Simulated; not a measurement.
input.yaml

```yaml
crystal:
  lattice:
    - [1.5984549624, 0.9228684028, 7.9542039198]
    - [-1.5984549624, 0.9228684028, 7.9542039198]
    - [0.0, -1.8457368056, 7.9542039198]
  atoms:
    - { symbol: Hf, position: [0.9990810097, 0.9990810097, 0.9990810097] }
    - { symbol: Hf, position: [0.7769601387, 0.7769601387, 0.7769601387] }
    - { symbol: Hf, position: [0.2227311334, 0.2227311334, 0.2227311334] }
    - { symbol: "N", position: [0.3874948197, 0.3874948197, 0.3874948197] }
    - { symbol: "N", position: [0.5026328986, 0.5026328986, 0.5026328986] }
basis:
  ecutwfc: 420
kpoints:
  mp_grid: { grid: [12, 12, 12] }
  band_path:
    path:
      - [[0.0, 0.0, 0.0], [-0.5, -0.5, -0.5], [-0.5, -0.17564085, -0.82435915]]
      - [[-0.17564085, 0.17564085, -0.5], [0.0, 0.0, -0.5], [0.0, 0.0, 0.0], [0.0, 0.33782042, -0.33782042]]
      - [[-0.33782042, 0.0, -0.66217958], [-0.5, 0.0, -0.5], [0.0, 0.0, 0.0]]
    npoints: 14
hamiltonian:
  xc: pbesol
scf:
  occupations: { method: gaussian, width: 0.1 }
  n_extra_bands: 12
output:
  forces: true
  stress: true
  eigenvalues: true
  populations: true
  dos: { projected: true, de: 0.02, nscf_kmesh: { grid: [18, 18, 18] } }
  bader: true
```

Launched with
```bash
dft run input.yaml --threads 1 --pin off --max-ram 2560MiB --backend cpu --events-out ev --progress --plain --runs-dir out
```

These are results of DFT PBEsol, scalar-relativistic, plane waves, PAW, not measurements.

From the run's log, abridged:

```
scf.n_extra_bands = 12 over 44 filled bands (N_el = 88.0): the run solves 56 bands
Pseudopotentials: kind: paw
Pseudopotential: Hf, paw, valence charge 26, recommended cutoff 420 eV (normal)
Pseudopotential: N, paw, valence charge 5, recommended cutoff 420 eV (normal)
Functional definition: PBEsol
Crystal: 5 atoms, lattice volume = 70.403 Å³
Basis set: ecut = 420 eV, 1389 PW (Γ), FFT grids on a1−a3, a2−a3, a3, exchange–correlation on 48×48×120 points (8 copies of the dense FFT grid, shifted against one another)
Bands: 56, of which v1, the nominal top of the filled ones, is band 44 counted from 1 (43 counted from 0)
Symmetry: 6 space group operations
Space group: R3m (ITA 160), of the structure as read, at distance tolerance 4.1e-5 Å
k-points: 189 of 1728 (time reversal used)
Initial density: superposition of atomic densities (neutral atoms: chi_scale 0, normalization atom), corrected by the library's trained network
Initial wavefunctions: pseudopotential atomic-orbital guess
Functional: x = pbesol(κ = 0.804, μ = 0.12345679), c = pbesol(β = 0.046)
SCF iter   1: F=—  HF=-47558.413487 eV  |F-HF|=—  |Δ(HF+E_count)|=         —  Δρ=9.60e-3  dr2=1.98e-1  ethr=1.77e-3  ⟨swp⟩=5.0  Hψ=31911  notcnv=0  defer=72
SCF iter   2: F=—  HF=-47558.396329 eV  |F-HF|=—  |Δ(HF+E_count)|=   1.72e-2  Δρ=4.44e-3  dr2=5.37e-2  ethr=2.25e-4  ⟨swp⟩=1.1  Hψ=12309  notcnv=0  defer=306
SCF iter   3: F=—  HF=-47558.390782 eV  |F-HF|=—  |Δ(HF+E_count)|=   5.55e-3  Δρ=1.84e-3  dr2=9.17e-3  ethr=6.10e-5  ⟨swp⟩=1.8  Hψ=9863  notcnv=0  defer=306
SCF iter   4: F=—  HF=-47558.389539 eV  |F-HF|=—  |Δ(HF+E_count)|=   1.24e-3  Δρ=9.07e-4  dr2=8.39e-4  ethr=1.04e-5  ⟨swp⟩=2.0  Hψ=14058  notcnv=0  defer=306
SCF iter   5: F=—  HF=-47558.388881 eV  |F-HF|=—  |Δ(HF+E_count)|=   6.58e-4  Δρ=4.70e-4  dr2=1.83e-4  ethr=9.54e-7  ⟨swp⟩=2.0  Hψ=16256  notcnv=0  defer=306
SCF iter   6: F=—  HF=-47558.388848 eV  |F-HF|=—  |Δ(HF+E_count)|=   3.33e-5  Δρ=1.54e-4  dr2=2.53e-5  ethr=2.08e-7  ⟨swp⟩=2.0  Hψ=17771  notcnv=0  defer=306
SCF iter   7: F=—  HF=-47558.388824 eV  |F-HF|=—  |Δ(HF+E_count)|=   2.41e-5  Δρ=6.74e-5  dr2=3.98e-6  ethr=2.88e-8  ⟨swp⟩=2.1  Hψ=16883  notcnv=0  defer=377
SCF iter   8: F=—  HF=-47558.388823 eV  |F-HF|=—  |Δ(HF+E_count)|=   6.64e-7  Δρ=2.97e-5  dr2=8.02e-7  ethr=4.52e-9  ⟨swp⟩=2.8  Hψ=18815  notcnv=0  defer=393
SCF iter   9: F=—  HF=-47558.388822 eV  |F-HF|=—  |Δ(HF+E_count)|=   1.13e-6  Δρ=1.18e-5  dr2=1.48e-7  ethr=9.12e-10  ⟨swp⟩=2.6  Hψ=18259  notcnv=0  defer=400
SCF iter  10: F=-47558.388822 eV  HF=-47558.388822 eV  |F-HF|=3.54e-8  |Δ(HF+E_count)|=   4.99e-8  Δρ=5.43e-6  dr2=2.63e-8  ethr=1.14e-10  ⟨swp⟩=11.0  Hψ=53871  notcnv=0
SCF 1 converged in 10 iterations: F = -47558.388822 eV  dr2 = 2.63e-8
SCF converged after 10 iterations
Free energy (F): -47558.388822 eV
Harris-Foulkes:  -47558.388822 eV  (|F-HF|=3.54e-8)
Internal energy: -47558.374656 eV  (E = F + TS)
E sigma→0 (E₀):  -47558.381739 eV
Entropy (-TS):   -0.014166 eV (-2.833 meV/atom)
Fermi energy:    21.214491 eV
--- Per-component energies (eV) ---
  E_band       = 315.622276
  E_kinetic    = 1531.097559
  E_local      = -14906.556884  (includes V_loc(G=0)·N_el)
  E_nonlocal   = -3624.725465
  E_hartree    = 7021.899848
  E_xc         = -1013.217362
  E_vxc        = -951.622286  (∫ρ·V_xc dr)
  E_paw        = -20665.228403  (= ΣΔE_a)
  E_vpaw       = 4223.630448  (= ΣTr[D̂ρ^β])
  E_aug_tail   = 0.000181  (compensation charges beyond the density's cutoff)
  E_ewald      = -15905.453602
  E_core_change = 3.809472  (= ΣΔE_core)
  E_smearing   = -0.014166  (= −TS)
--- Forces (eV/Å), atoms counted from 1 ---
  atom   1  Hf     0.00000000     0.00000000     0.25586807
  atom   2  Hf     0.00000000     0.00000000    -0.00851715
  atom   3  Hf     0.00000000     0.00000000    -0.26208748
  atom   4  N      0.00000000     0.00000000    -0.00961038
  atom   5  N      0.00000000     0.00000000     0.02441322
--- Stress (GPa, compression-positive) ---
       -6.841194       0.000000       0.000000
        0.000000      -6.841194       0.000000
        0.000000       0.000000      -7.010505
  P = ⅓ Tr σ = -6.8976 GPa (-68.976 kbar)
--- Band table (eV; the first three rows and the last of 189) ---
  k-point 0: bands = ["-41.0596", "-40.5589", "-40.5283", "-10.0603", "-9.5287", "-9.5021", "-9.5021", "-9.0584", "-8.9937", "-8.9937", "-8.9452", "-8.9452", "4.9335", "6.2994", "8.9865", "8.9896", "8.9896", "9.0150", "9.0330", "9.0330", "9.0723", "9.4819", "9.4963", "9.5041", "9.5041", "9.5140", "9.5140", "9.5324", "9.5402", "9.5432", "9.5432", "9.5629", "9.5629", "9.5698", "9.5833", "13.4647", "16.2279", "16.7233", "16.7233", "17.2350", "17.2350", "18.0871", "21.5064", "22.3043", "22.3043", "22.4432", "23.2248", "23.2248", "23.6000", "23.7504", "23.7504", "23.8717", "25.2329", "25.2329", "25.2884", "26.9302"]
  k-point 1: bands = ["-41.0569", "-40.5561", "-40.5261", "-10.0485", "-9.5834", "-9.5128", "-9.4813", "-9.0763", "-9.0206", "-9.0050", "-8.9904", "-8.9531", "5.0261", "6.3011", "8.9903", "8.9915", "8.9923", "9.0184", "9.0309", "9.0323", "9.0676", "9.4857", "9.4991", "9.5037", "9.5061", "9.5147", "9.5161", "9.5335", "9.5402", "9.5423", "9.5443", "9.5613", "9.5620", "9.5660", "9.5792", "13.6405", "16.2438", "16.3350", "16.7771", "17.1209", "17.1804", "18.3515", "21.4304", "21.8100", "22.1759", "22.4732", "22.9188", "23.0332", "23.6869", "24.1476", "24.2483", "24.3549", "25.1785", "25.2541", "25.6192", "27.1385"]
  k-point 2: bands = ["-41.0496", "-40.5483", "-40.5200", "-10.0160", "-9.7136", "-9.5419", "-9.4434", "-9.1702", "-9.1092", "-9.0478", "-9.0352", "-8.9751", "5.2736", "6.3003", "8.9962", "8.9998", "8.9998", "9.0264", "9.0286", "9.0302", "9.0555", "9.4944", "9.5042", "9.5077", "9.5117", "9.5170", "9.5213", "9.5304", "9.5397", "9.5424", "9.5504", "9.5530", "9.5587", "9.5617", "9.5697", "14.0998", "15.6224", "16.2857", "16.9010", "16.9020", "17.0365", "18.6428", "20.6333", "21.3966", "22.2531", "22.6470", "22.8534", "23.1991", "23.5238", "24.6313", "24.9935", "25.0430", "25.1933", "25.9104", "26.0648", "27.4211"]
  k-point 188: bands = ["-41.0596", "-40.5595", "-40.5278", "-10.1067", "-9.5022", "-9.5022", "-9.3656", "-9.1769", "-8.9925", "-8.9925", "-8.9464", "-8.9464", "5.0059", "6.2022", "8.9887", "8.9896", "8.9896", "9.0125", "9.0330", "9.0330", "9.0723", "9.4835", "9.5002", "9.5033", "9.5033", "9.5057", "9.5155", "9.5155", "9.5413", "9.5413", "9.5615", "9.5641", "9.5641", "9.5698", "9.5833", "13.7456", "15.5291", "16.6973", "16.6973", "17.2649", "17.2649", "19.4049", "20.2397", "22.1889", "22.1889", "22.5303", "23.3671", "23.5622", "23.5622", "23.5858", "23.8742", "23.8742", "24.7967", "24.7967", "26.3173", "26.3173"]
--- Löwdin populations: 5 sites ---
  site symbol q [e]
     0     Hf     25.6143
     1     Hf     25.3290
     2     Hf     25.5550
     3      N      5.6222
     4      N      5.6391
  spilling = 0.002732 (of n_electrons = 88.000000)
--- Bader charges: 5 sites ---
  site symbol charge [e]  shift [e] shared [e]
     0     Hf      0.9551     0.0010     0.9432
     1     Hf      1.7813     0.0014     1.7813
     2     Hf      0.9652     0.0011     0.9586
     3      N     -1.8510     0.0018    -1.8510
     4      N     -1.8321     0.0016    -1.8321
  maxima off the nuclei: 1, with 0.0186 electrons
  on the straight line to a nucleus their density falls by 8.2e-5 of itself; PAW files or a low cutoff
  can make one that falls by little (a run on other files and one at a higher cutoff tell): if they did, read the shared
  charge, to which what the maxima have on the atom's side is counted
  estimated error of the sums over rays = 7.1e-4 e
```

The calculation finished and met its thresholds.

Time: 4.6 min on 1 thread of AMD EPYC 7R43 64-Core Processor (Zen 3) (shared host), peak memory 1.4 GiB.

Spin-orbit coupling is left out, which matters for the bands of heavy elements.